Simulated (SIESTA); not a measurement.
**ScIn in SIESTA: convergence with EnergyShift**

Input of the first run (EnergyShift 0.05); the others differ in this setting and in those tied to it:

File ScIn.fdf:

```
SystemName                      ScIn
SystemLabel                     ScIn
NumberOfSpecies                 2
NumberOfAtoms                   6
%block ChemicalSpeciesLabel
  1  49 In
  2  21 Sc
%endblock ChemicalSpeciesLabel

LatticeConstant                 1.0 Ang
%block LatticeVectors
     3.1949435800     0.0000000000     0.0000000000
     0.0000000000     3.1949435800     0.0000000000
     0.0000000000     0.0000000000    25.9493383500
%endblock LatticeVectors
AtomicCoordinatesFormat         Fractional
%block AtomicCoordinatesAndAtomicSpecies
     0.5000000000     0.5000000000     0.2890247103  1  In
     0.0000000000     0.0000000000     0.3734148262  2  Sc
     0.5000000000     0.5000000000     0.4578049421  1  In
     0.0000000000     0.0000000000     0.5421950579  2  Sc
     0.5000000000     0.5000000000     0.6265851738  1  In
     0.0000000000     0.0000000000     0.7109752897  2  Sc
%endblock AtomicCoordinatesAndAtomicSpecies

%block kgrid.MonkhorstPack
    6   0   0  0.0
    0   6   0  0.0
    0   0   1  0.0
%endblock kgrid.MonkhorstPack
XC.Functional                   GGA
XC.Authors                      PBE
PAO.BasisSize                   DZP
PAO.EnergyShift                 0.05 Ry
Mesh.Cutoff                     800 Ry
OccupationFunction              FD
ElectronicTemperature           0.05 eV
Slab.DipoleCorrection           vacuum
MaxSCFIterations                120
SCF.MustConverge                false
SCF.Mixer.Method                Pulay
SCF.Mixer.Weight                0.25
SCF.Mixer.History               8
SCF.DM.Tolerance                5.0e-05
SCF.H.Tolerance                 1.0e-03 eV
WriteForces                     true
Charge.Mulliken                 end
%block PAO.Basis
  In 4
  n=5 0 2
    4.957 0.000
  n=5 1 2
    6.368 0.000
  n=4 2 2
    2.925 0.000
  n=5 2 1
    6.368
  Sc 5
  n=3 0 2
    2.552 0.000
  n=4 0 2
    6.317 0.000
  n=3 1 2
    2.816 0.000
  n=4 1 1
    6.317
  n=3 2 2
    4.240 0.000
%endblock PAO.Basis
```

Potentials or basis: PseudoDojo 0.4 standard (PBE files), DZP (energy shift 0.05 Ry; two zetas on semicore shells).

Run with:

```console
$ siesta < ScIn.fdf > ScIn.out 2>&1
```

Hardware: 1 thread of Intel(R) Xeon(R) Platinum 8259CL CPU @ 2.50GHz (Skylake/Cascade Lake), on a shared host.

| EnergyShift | energy less the tightest run, at zero smearing (meV/atom) | largest force (eV/Å) | SCF cycles | CPU time (s) | peak memory (GiB) |
| --- | --- | --- | --- | --- | --- |
| 0.05 | 2910.25 | 0.912 | 18 | 200 | 0.62 |
| 0.03 | 1483.28 | 0.595 | 19 | 230 | 0.7 |
| 0.02 | 895.42 | 0.401 | 19 | 270 | 0.78 |
| 0.01 | 290.38 | 0.307 | 19 | 460 | 0.94 |
| 0.005 | 0.00 | 0.327 | 20 | 970 | 1.1 |

Not settled before the last step: the energy (to 1 meV/atom), the largest force (to 0.005 eV/Å). The tightest run that finished is the yardstick and may itself not be fully converged.
